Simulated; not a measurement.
# YCrO4 (I4_1/amd): equation of state

One table from this session's results is given with a row withheld; the runs are named, their logs left out.

Program: an electronic-structure code. Level of theory: DFT PBE, scalar-relativistic, plane waves, PAW. These are calculated values, not measurements.

Spin polarisation is switched off on purpose; where the compound carries moments, volume, stiffness and gap are then not the real material's.

## The system as given

The structure is tetragonal, space group I4_1/amd (No. 141). Conventional cell: a = 7.170 Å, b = 7.170 Å, c = 6.266 Å, α = 90.00°, β = 90.00°, γ = 90.00°. Y (site symmetry -4m2) is surrounded by 8 O at 2.33 to 2.42 Å. Cr (site symmetry -4m2) has 4 O at 1.70 Å as nearest neighbours. O (site symmetry m) is surrounded by 1 Cr at 1.70 Å and 2 Y at 2.33 to 2.42 Å.

Structure file:

```
Y Cr O
1.0
    -3.58475    3.58475    3.13306
     3.58475   -3.58475    3.13306
     3.58475    3.58475   -3.13306
Y Cr O
2 2 8
Direct
  0.00000 0.00000 0.00000
  0.75000 0.25000 0.50000
  0.50000 0.50000 0.00000
  0.25000 0.75000 0.50000
  0.50809 0.32595 0.18214
  0.07595 0.39381 0.31786
  0.14381 0.32595 0.81786
  0.07595 0.75809 0.68214
  0.24191 0.92405 0.31786
  0.67405 0.49191 0.81786
  0.60619 0.92405 0.68214
  0.67405 0.85619 0.18214
```

This cell comes from an earlier session at PBE: 13.420 Å³/atom at 0.01 GPa, on a 8×8×8 mesh.

Volume factors to run: 0.980, 1.020, 0.960, 1.040.

Set-up of the first run:

input.yaml

```yaml
crystal:
  lattice:
    - [-3.5606914945, 3.5606914945, 3.1120369997]
    - [3.5606914945, -3.5606914945, 3.1120369997]
    - [3.5606914945, 3.5606914945, -3.1120369997]
  atoms:
    - { symbol: "Y", position: [0.0, 0.0, 0.0] }
    - { symbol: "Y", position: [0.75, 0.25, 0.5] }
    - { symbol: Cr, position: [0.5, 0.5, 0.0] }
    - { symbol: Cr, position: [0.25, 0.75, 0.5] }
    - { symbol: O, position: [0.5080889502, 0.3259485888, 0.1821403614] }
    - { symbol: O, position: [0.0759485888, 0.3938082274, 0.3178596386] }
    - { symbol: O, position: [0.1438082274, 0.3259485888, 0.8178596386] }
    - { symbol: O, position: [0.0759485888, 0.7580889502, 0.6821403614] }
    - { symbol: O, position: [0.2419110498, 0.9240514112, 0.3178596386] }
    - { symbol: O, position: [0.6740514112, 0.4919110498, 0.8178596386] }
    - { symbol: O, position: [0.6061917726, 0.9240514112, 0.6821403614] }
    - { symbol: O, position: [0.6740514112, 0.8561917726, 0.1821403614] }
basis:
  ecutwfc: 420
  ecutrho_ratio: 4
kpoints:
  mp_grid: { grid: [8, 8, 8] }
hamiltonian:
  xc: pbe
scf:
  occupations: { method: gaussian, width: 0.05 }
output:
  forces: true
  stress: true
  eigenvalues: true
relax:
  f_tol: 0.01
  max_steps: 40
  cell: { stress_tol: 0.1, fix: [volume] }
```

On the command line:

```
> dft run input.yaml --threads 2 --pin off --max-ram 5120MiB --backend cpu --events-out ev --progress --plain --runs-dir out
```

Among the steps run: Volume × 0.980; Scaling the volume by 1.020; At 0.960 of the relaxed volume; Volume × 1.040.

One of the session's tables, all rows but one given; the rest of the session is left out.

It belongs to the step «Energy and pressure against volume». 

| volume (Å³/atom) | energy (meV/atom) | pressure (GPa) |
| --- | --- | --- |
| 12.884 | 8.89 | 5.54 |
| 13.152 | 2.15 | 2.60 |
| 13.420 | 0.00 | 0.01 |
| 13.689 | ? | ? |
| 13.957 | 7.28 | -4.17 |

Q: Estimate the row for volume (Å³/atom) = 13.689 from the others.

Worked estimate for «energy (meV/atom)». A straight line through the neighbours (13.420, 0.00) and (13.957, 7.28) gives 0.00 + (7.28 − 0.00) × (13.689 − 13.420) / (13.957 − 13.420) = 3.65; a parabola fitted to 3 rows on both sides gives 1.71.

The run gave: energy (meV/atom): 1.89; pressure (GPa): -2.24. In «energy (meV/atom)» the line misses by +1.76 and the parabola by -0.18.

Timing: 5 of the runs behind this (inputs of 12 atoms) needed 81 s to 1.8 min of wall time each (median 85 s), on 2 threads of Arm Neoverse V1. The hosts were shared, so the times are rough. The program was a development build.
